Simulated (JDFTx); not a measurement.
# YSb (Fm-3m) in JDFTx: settings compared, part 2 of 2

JDFTx 1.7.0 (patched build). Earlier steps stand in the parts before.

## Step 4: Single point, HSE06

Input file YSb.in:

```
lattice \
    0.0000000000     3.0950000000     3.0950000000 \
    3.0950000000     0.0000000000     3.0950000000 \
    3.0950000000     3.0950000000     0.0000000000
latt-scale 1.889726124626 1.889726124626 1.889726124626
coords-type Lattice
ion Sb     0.0000000000     0.0000000000     0.0000000000 1
ion Y      0.5000000000     0.5000000000     0.5000000000 1

ion-species pseudo/Sb.upf
ion-species pseudo/Y.upf
elec-cutoff 40 320
elec-ex-corr hyb-HSE06
kpoint-folding 2 2 2
elec-smearing Fermi 0.0018374661
elec-n-bands 19
electronic-SCF nIterations 100 energyDiffThreshold 1e-07
electronic-minimize nIterations 30 energyDiffThreshold 1e-7
converge-empty-states yes
forces-output-coords Cartesian

dump-name run.$VAR
dump End Ecomponents EigStats BandEigs Kpoints Forces Stress ElecDensity Dtot KEdensity
```

Potentials or basis: PseudoDojo-SR-PBE-0.5-standard with smoothed tails.

Command:

```bash
jdftx -c 1 -i YSb.in -o YSb.out
```

Log:

```text
*************** JDFTx 1.7.0 (patched build) ***************

Input parsed successfully to the following command list (including defaults):
[... the input with its defaults ...]

---------- Setting up symmetries ----------

Found 48 point-group symmetries of the bravais lattice
Found 48 space-group symmetries with basis
Applied RMS atom displacement 0 bohrs to make symmetries exact.

---------- Initializing the Grid ----------
R =
[            0       5.8487       5.8487  ]
[       5.8487            0       5.8487  ]
[       5.8487       5.8487            0  ]
unit cell volume = 400.137
G =
[  -0.537144   0.537144   0.537144  ]
[   0.537144  -0.537144   0.537144  ]
[   0.537144   0.537144  -0.537144  ]
Minimum fftbox size, Smin = [  68  68  68  ]
Chosen fftbox size, S = [  70  70  70  ]

---------- Initializing tighter grid for wavefunction operations ----------
R =
[            0       5.8487       5.8487  ]
[       5.8487            0       5.8487  ]
[       5.8487       5.8487            0  ]
unit cell volume = 400.137
G =
[  -0.537144   0.537144   0.537144  ]
[   0.537144  -0.537144   0.537144  ]
[   0.537144   0.537144  -0.537144  ]
Minimum fftbox size, Smin = [  48  48  48  ]
Chosen fftbox size, S = [  48  48  48  ]

---------- Exchange Correlation functional ----------
Initalized omega-PBE short-ranged GGA exchange.
Initalized PBE GGA exchange.
Initalized PBE GGA correlation.
Will include 0.25 x screened exact exchange with range-parameter 0.11

---------- Setting up pseudopotentials ----------
Width of ionic core gaussian charges (only for fluid interactions / plotting) set to 0

Reading pseudopotential file 'pseudo/Sb.upf':
  'Sb' pseudopotential, 'PBE' functional
  Generated using ONCVPSP code by D. R. Hamann
  15 valence electrons, 3 orbitals, 6 projectors, 1001 radial grid points, with lMax = 2
    4D    l: 2   occupation: 10.0   eigenvalue: -1.231384
    5S    l: 0   occupation:  2.0   eigenvalue: -0.471527
    5P    l: 1   occupation:  3.0   eigenvalue: -0.177427
  Core radius for overlap checks: 2.05 bohrs.

Reading pseudopotential file 'pseudo/Y.upf':
  'Y' pseudopotential, 'PBE' functional
  Generated using ONCVPSP code by D. R. Hamann
  11 valence electrons, 4 orbitals, 6 projectors, 1001 radial grid points, with lMax = 2
    4S    l: 0   occupation:  2.0   eigenvalue: -1.763769
    4P    l: 1   occupation:  6.0   eigenvalue: -1.025920
    4D    l: 2   occupation:  1.0   eigenvalue: -0.092453
    5S    l: 0   occupation:  2.0   eigenvalue: -0.150767
  Core radius for overlap checks: 1.53 bohrs.

Initialized 2 species with 2 total atoms.

Folded 1 k-points by 2x2x2 to 8 k-points.

---------- Setting up k-points, bands, fillings ----------
Reduced to 3 k-points under symmetry.
Computing the number of bands and number of electrons
Calculating initial fillings.
nElectrons:  26.000000   nBands: 19   nStates: 3

----- Setting up reduced wavefunction bases (one per k-point) -----
average nbasis = 4847.625 , ideal nbasis = 4834.956

----- Initializing Supercell corresponding to k-point mesh -----
Lattice vector linear combinations in supercell:
[   2   0   0  ]
[   0   2   0  ]
[   0   0   2  ]
Supercell lattice vectors:
[  0  11.6974  11.6974  ]
[  11.6974  0  11.6974  ]
[  11.6974  11.6974  0  ]

--- Setting up screened exchange kernel (omega = 0.11) ---
Creating Wigner-Seitz truncated kernel on k-point supercell with sample count [  100 100 100 ]
Constructing Wigner-Seitz cell: 12 faces (12 quadrilaterals, 0 hexagons)
Gaussian width for range separation: 0.871543 bohrs.
FFT grid for long-range part: [ 100 100 100 ].
Planning fourier transform ... Done.
Computing truncated long-range part in real space ... Done.
Adding short-range part in reciprocal space ... Done.
Splitting supercell kernel to unit-cell with k-points ... Done.

---------- Setting up exact exchange ----------
Optimizing transforms to minimize k-point pairs ... done (1360 steps).
Reduced 64 k-pairs to 38 under symmetries.
Transforms per reduced k-pair: 1 min, 8 max, 4.2 mean.
Per-iteration cost relative to semi-local calculation ~ 80

---------- Setting up ewald sum ----------
Optimum gaussian width for ewald sums = 2.656379 bohr.
Real space sum over 1331 unit cells with max indices [  5  5  5  ]
Reciprocal space sum over 2197 terms with max indices [  6  6  6  ]

---------- Allocating electronic variables ----------
Initializing wave functions:  linear combination of atomic orbitals
Initializing semi-local functional for LCAO:
Initalized PBE GGA exchange.
Initalized PBE GGA correlation.
Sb pseudo-atom occupations:   s ( 2 )  p ( 3 )  d ( 10 )
Y pseudo-atom occupations:   s ( 2 2 )  p ( 6 )  d ( 1 )
	FillingsUpdate:  mu: +0.402462685  nElectrons: 26.000000
LCAOMinimize: Iter:   0  F: -121.7620283883215251  |grad|_K:  3.127e-03  alpha:  1.000e+00
	FillingsUpdate:  mu: +0.399821311  nElectrons: 26.000000
LCAOMinimize: Iter:   1  F: -121.7653151030360874  |grad|_K:  1.334e-04  alpha:  5.794e-01  linmin: -1.325e-01  cgtest:  4.786e-01
LCAOMinimize: Encountered beta<0, resetting CG.
	FillingsUpdate:  mu: +0.399700105  nElectrons: 26.000000
LCAOMinimize: Iter:   2  F: -121.7653245969387967  |grad|_K:  2.199e-05  alpha:  8.897e-01  linmin:  4.456e-04  cgtest: -3.451e-03
	FillingsUpdate:  mu: +0.399702902  nElectrons: 26.000000
LCAOMinimize: Iter:   3  F: -121.7653247760240021  |grad|_K:  9.775e-07  alpha:  6.177e-01  linmin: -2.597e-04  cgtest:  1.449e-02
	FillingsUpdate:  mu: +0.399703151  nElectrons: 26.000000
LCAOMinimize: Iter:   4  F: -121.7653247765890399  |grad|_K:  1.468e-08  alpha:  9.901e-01  linmin:  3.394e-02  cgtest: -2.856e-01
LCAOMinimize: Converged (|Delta F|<1.000000e-06 for 2 iters).

-------- Electronic minimization -----------
Will mix electronic density at each iteration.
Constructing ACE exchange operator ... done.

	FillingsUpdate:  mu: +0.399703151  nElectrons: 26.000000
	FillingsUpdate:  mu: +0.387137565  nElectrons: 26.000000
SCF: Cycle:  0   F: -117.743074170764999   dF: -6.667e-02   |Residual|: 1.038e-01   |deigs|: 3.536e-02
	FillingsUpdate:  mu: +0.384527664  nElectrons: 26.000000
SCF: Cycle:  1   F: -117.743776816944134   dF: -7.026e-04   |Residual|: 3.868e-02   |deigs|: 2.137e-02
	FillingsUpdate:  mu: +0.382656660  nElectrons: 26.000000
SCF: Cycle:  2   F: -117.741044423229397   dF: +2.732e-03   |Residual|: 9.119e-03   |deigs|: 1.368e-02
	FillingsUpdate:  mu: +0.382412720  nElectrons: 26.000000
SCF: Cycle:  3   F: -117.741077444355483   dF: -3.302e-05   |Residual|: 3.377e-03   |deigs|: 1.730e-03
	FillingsUpdate:  mu: +0.382159314  nElectrons: 26.000000
SCF: Cycle:  4   F: -117.740752223295772   dF: +3.252e-04   |Residual|: 7.998e-04   |deigs|: 1.463e-03
	FillingsUpdate:  mu: +0.382163168  nElectrons: 26.000000
SCF: Cycle:  5   F: -117.740701721283031   dF: +5.050e-05   |Residual|: 1.084e-03   |deigs|: 2.515e-04
	FillingsUpdate:  mu: +0.382177339  nElectrons: 26.000000
SCF: Cycle:  6   F: -117.740739365998166   dF: -3.764e-05   |Residual|: 2.792e-04   |deigs|: 2.669e-04
	FillingsUpdate:  mu: +0.382176165  nElectrons: 26.000000
SCF: Cycle:  7   F: -117.740754420876939   dF: -1.505e-05   |Residual|: 1.030e-04   |deigs|: 7.168e-05
	FillingsUpdate:  mu: +0.382174513  nElectrons: 26.000000
SCF: Cycle:  8   F: -117.740754325774617   dF: +9.510e-08   |Residual|: 7.236e-05   |deigs|: 1.236e-05
	FillingsUpdate:  mu: +0.382174763  nElectrons: 26.000000
SCF: Cycle:  9   F: -117.740754486912891   dF: -1.611e-07   |Residual|: 6.383e-05   |deigs|: 7.683e-06
	FillingsUpdate:  mu: +0.382174740  nElectrons: 26.000000
SCF: Cycle: 10   F: -117.740753846614481   dF: +6.403e-07   |Residual|: 6.493e-05   |deigs|: 7.346e-06
	FillingsUpdate:  mu: +0.382174901  nElectrons: 26.000000
SCF: Cycle: 11   F: -117.740754619923734   dF: -7.733e-07   |Residual|: 6.973e-05   |deigs|: 6.715e-06
	FillingsUpdate:  mu: +0.382174408  nElectrons: 26.000000
SCF: Cycle: 12   F: -117.740752870112686   dF: +1.750e-06   |Residual|: 4.507e-05   |deigs|: 1.269e-05
	FillingsUpdate:  mu: +0.382173518  nElectrons: 26.000000
[... 156 lines left out ...]
	FillingsUpdate:  mu: +0.380178398  nElectrons: 26.000000
SCF: Cycle:  0   F: -117.730419160935369   dF: +2.243e-08   |Residual|: 4.976e-08   |deigs|: 9.314e-05
	FillingsUpdate:  mu: +0.380178373  nElectrons: 26.000000
SCF: Cycle:  1   F: -117.730419159915400   dF: +1.020e-09   |Residual|: 3.741e-07   |deigs|: 7.405e-05
	FillingsUpdate:  mu: +0.380178393  nElectrons: 26.000000
SCF: Cycle:  2   F: -117.730419177875561   dF: -1.796e-08   |Residual|: 2.096e-07   |deigs|: 7.360e-05
	FillingsUpdate:  mu: +0.380178396  nElectrons: 26.000000
SCF: Cycle:  3   F: -117.730419178654714   dF: -7.792e-10   |Residual|: 2.549e-07   |deigs|: 7.325e-05
SCF: Converged (|Delta E|<1.000000e-07 for 2 iters).

	FillingsUpdate:  mu: +0.380178396  nElectrons: 26.000000
VxxLoop: Iter:  7   F: -117.730419178654714   dF: +4.715e-09
Setting wave functions to eigenvectors of Hamiltonian
Converging empty states (this may take a while): |deigs|: 5.128e-03
Computing exact exchange ... done.

# Stress tensor in Cartesian coordinates [Eh/a0^3]:
[  7.17221e-05            0            0  ]
[            0  7.17221e-05            0  ]
[            0            0  7.17221e-05  ]

# Ionic positions in lattice coordinates:
ion Sb   0.000000000000000   0.000000000000000   0.000000000000000 1
ion Y   0.500000000000000   0.500000000000000   0.500000000000000 1

# Forces in Cartesian coordinates:
force Sb   0.000000000000000  -0.000000000000000   0.000000000000000 1
force Y  -0.000000000000000  -0.000000000000000  -0.000000000000000 1

# Energy components:
   Eewald =      -83.1797384825337502
       EH =       28.6911656962262995
     Eloc =      -95.7010821649333536
      Enl =      -14.6791628454412901
      Exc =      -24.0351715007490228
 Exc_core =       10.0013720585627475
      EXX =       -2.5095235547241623
       KE =       63.6817268484051340
-------------------------------------
     Etot =     -117.7304139451873937
       TS =        0.0000052334673183
-------------------------------------
        F =     -117.7304191786547136

IonicMinimize: Iter:   0  F: -117.730419178654714  |grad|_K:        nan
IonicMinimize: None of the convergence criteria satisfied after 0 iterations.

#--- Lowdin population analysis ---
# oxidation-state Sb -0.490
# oxidation-state Y +0.550

Dumping 'run.eigStats' ...
	eMin: -1.305265 at state 0 ( [ +0.000000 +0.000000 +0.000000 ] spin 0 )
	HOMO: +0.364524 at state 2 ( [ +0.000000 +0.500000 +0.500000 ] spin 0 )
	mu  : +0.380178
	LUMO: +0.395833 at state 0 ( [ +0.000000 +0.000000 +0.000000 ] spin 0 )
	eMax: +0.623890 at state 1 ( [ +0.000000 +0.000000 +0.500000 ] spin 0 )
	HOMO-LUMO gap: +0.031309
	Optical gap  : +0.130119 at state 2 ( [ +0.000000 +0.500000 +0.500000 ] spin 0 )
Done!
[note: the HOMO, LUMO and gaps printed at the end count levels as full or empty at half filling, so they show a gap where a level is partly filled]
```

Wall time 27 min (1 thread of Arm Neoverse V1, shared host); peak memory 0.24 GiB.

The run converged, but some of its settings lie outside the range that counts as converged, so its numbers aren't taken as properties of the crystal.

Results:

```
Free energy            : -3203.6079 eV
Pressure               : -2.1 GPa
Band gap on the k mesh : none (metal or under the smearing width)
Loewdin charges        : Sb -0.49; Y +0.55 e
```

Caveat: the k mesh is coarse (spacing up to 0.88 Å⁻¹), so the values aren't converged, least of all with exact exchange; this program's HSE differs a little from the usual definition; the hybrid runs on potentials with a model core; the potentials were made for another functional, which shifts forces and pressure.
